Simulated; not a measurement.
HfS2: the effect of functional

Crystal: HfS2.

```xyz
3
Lattice="3.6397 0.0000 0.0000 -1.8198 3.1520 0.0000 0.0000 0.0000 6.0556" Properties=species:S:1:pos:R:3 pbc="T T T"
Hf    0.0000    0.0000    0.0000
S     0.0000    2.1014    1.4294
S     1.8198    1.0507    4.6262
```

The cell is a database's computed one.

Alike in all runs:

| Item | Value |
| --- | --- |
| Program | unnamed code |
| Task | band structure |
| Potentials or basis | all-electron LAPW, scalar-relativistic |
| Cutoff | 234 eV (chosen from the basis error) |
| Basis error allowed | 0.002 eV/atom |
| k mesh | 8 × 8 × 5 |
| Occupations | fermi-dirac, width 0.05 eV |
| Spin | no spin polarisation |

Task: One run gave: gap on the mesh 1.52 eV; pressure 0.7 GPa; largest force 0.07 eV/Å. Which functional did it use?
A. r2SCAN
B. LDA
C. PBEsol

Result: A.

```tsv
functional	gap on the mesh (eV)	pressure (GPa)	largest force (eV/Å)
LDA	1.04	-3.9	0.21
PBEsol	1.11	-1.4	0.01
r2SCAN	1.52	0.7	0.07
```

Caveats: spin-orbit coupling is left out, which moves the levels of the heavy elements; this functional lacks dispersion, which binds the layers, so the pressure and a relaxed spacing across them are unreliable (some runs).

Wall time of the runs with 3 atoms in the input: LDA band structure, 17 s; PBEsol band structure, 19 s; r2SCAN band structure, 23 s. They ran on 2 threads of Intel Xeon Platinum 8375C (Ice Lake). The times give a sense of scale, and aren't a controlled comparison. The hosts were shared with other jobs. The program was a development build.
